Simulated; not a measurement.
# Br: checking an input

We look at Br: a measured crystal structure (space group Cmce), with 4 atoms per cell. Sizeable forces remain on the atoms, so the positions aren't those of the computed minimum. Source: COD entry 9013117; the sample's temperature and pressure aren't taken into account, and it need not be the stable phase.

The calculation used DFT, r2SCAN, PAW, plane waves, scalar-relativistic.

```yaml
crystal:
  lattice:
    - [3.2991, -2.24665, 0.0]
    - [3.2991, 2.24665, 0.0]
    - [0.0, 0.0, 8.7014]
  atoms:
    - { symbol: Br, position: [0.8619, 0.1381, 0.1109] }
    - { symbol: Br, position: [0.6381, 0.3619, 0.6109] }
    - { symbol: Br, position: [0.1381, 0.8619, 0.8891] }
    - { symbol: Br, position: [0.3619, 0.6381, 0.3891] }
hamiltonian:
  xc: r2scan
  pseudopotentials: { kind: paw }
basis:
  ecutwfc: 500
kpoints:
  mp_grid: { grid: [6, 6, 3] }
scf:
  occupations: { method: fermi_dirac, width: 0.05 }
  lower_state_search: "off"
  n_extra_bands: 0
  max_iter: 100
output:
  forces: true
  stress: true
```

Gaps of semilocal functionals run low against measured ones.

Launched as:
```sh
dft run input.yaml --threads 2 --pin off --max-ram 5120MiB --backend cpu --events-out ev --progress --plain --runs-dir out
```

Machine: 2 threads of Intel(R) Xeon(R) 6975P-C (Granite Rapids), with other jobs on the host.

Does the program run this input?

No, it refuses it: inconsistent input (scf.n_extra_bands, scf.occupations.method): n_bands = 14 leaves no empty band above the 14 bands per channel that the deck's 28 electrons occupy, and the occupations search for the Fermi level (a smearing at a finite width, or tetrahedra): a level found among occupied bands alone can fill a metal as an insulator [...]

What has to change?

The setting at fault is “0 bands beyond the filled ones”: with Fermi–Dirac smearing of 0.05 eV and the automatic number of bands the same cell converges in 6 iterations, with a gap of 2.14 eV on the k-mesh. Changes that cure it: 12 bands beyond the filled ones (6 iterations).
